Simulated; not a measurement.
The system is CuO (Tenorite).

```
Cu O
1.0
     2.34185   -1.71130    0.00000
     2.34185    1.71130    0.00000
    -0.85003    0.00000    5.05787
Cu O
2 2
Direct
  0.50000 0.00000 0.50000
  0.00000 0.50000 0.00000
  0.41840 0.58160 0.75000
  0.58160 0.41840 0.25000
```

| Property | Result |
| --- | --- |
| Program | unnamed code |
| Task | relaxation of cell and atoms |
| Functional | r2SCAN |
| Potentials or basis | built-in PAW |
| Cutoff | 500 eV (not typed: the program's choice for these potentials) |
| k mesh | 10 × 10 × 5 |
| Occupations | fermi-dirac, width 0.05 eV |
| Spin | no spin polarisation |
| Hubbard terms | Cu d U = 6 eV |

At the start: volume 10.13 Å³/atom.

Where does the relaxation end?

It ends after 18 steps and the volume is 10.93 Å³/atom (+7.8 %); space group C2/c (No. 15, to 0.05 Å).

Step by step:
```csv
step,energy change (eV),largest force (eV/Å),volume (Å³)
1,0.0000,0.1397,40.54
2,-0.0067,0.1248,40.94
3,-0.0174,0.0032,41.79
4,-0.0211,0.0164,42.20
5,-0.0259,0.0285,42.67
6,-0.0273,0.0018,42.90
7,-0.0273,0.0002,43.02
8,-0.0273,0.0002,43.05
9,-0.0273,0.0000,43.07
10,-0.0323,0.0000,43.07
11,-0.0332,0.0051,43.36
12,-0.0339,0.0133,43.70
13,-0.0341,0.0009,43.64
14,-0.0342,0.0001,43.64
15,-0.0351,0.0002,43.64
16,-0.0351,0.0027,43.72
17,-0.0352,0.0003,43.70
18,-0.0352,0.0003,43.70
```

Final structure:
```
CELL_PARAMETERS angstrom
2.06269 -2.05157 0.13371
2.06269 2.05157 0.13371
-0.45993 0.00000 5.13375
ATOMIC_POSITIONS crystal
Cu 0.50000 0.00000 0.50000
Cu 0.00000 0.50000 0.00000
O 0.49255 0.50745 0.75000
O 0.50745 0.49255 0.25000
```

Caveat: the plane-wave basis is chosen anew once the cell has moved, so the energies of steps on either side of that aren't comparable; the run has no spin polarisation; U without spin polarisation on a metal has little footing; the PAW data sets come from PBE, with cores solved anew for the run's functional, which leaves a small shift of forces and pressure.

Cost: the r2SCAN+U cell relaxation behind this (4 atoms in its input) took 4.9 min on 2 threads of Arm Neoverse V2, with a peak memory of 0.7 GiB. The command was `dft run input.yaml --threads 2 --pin off --max-ram 5632MiB --backend cpu --events-out ev --progress --plain --runs-dir out`. The host was shared, and the program was a development build.
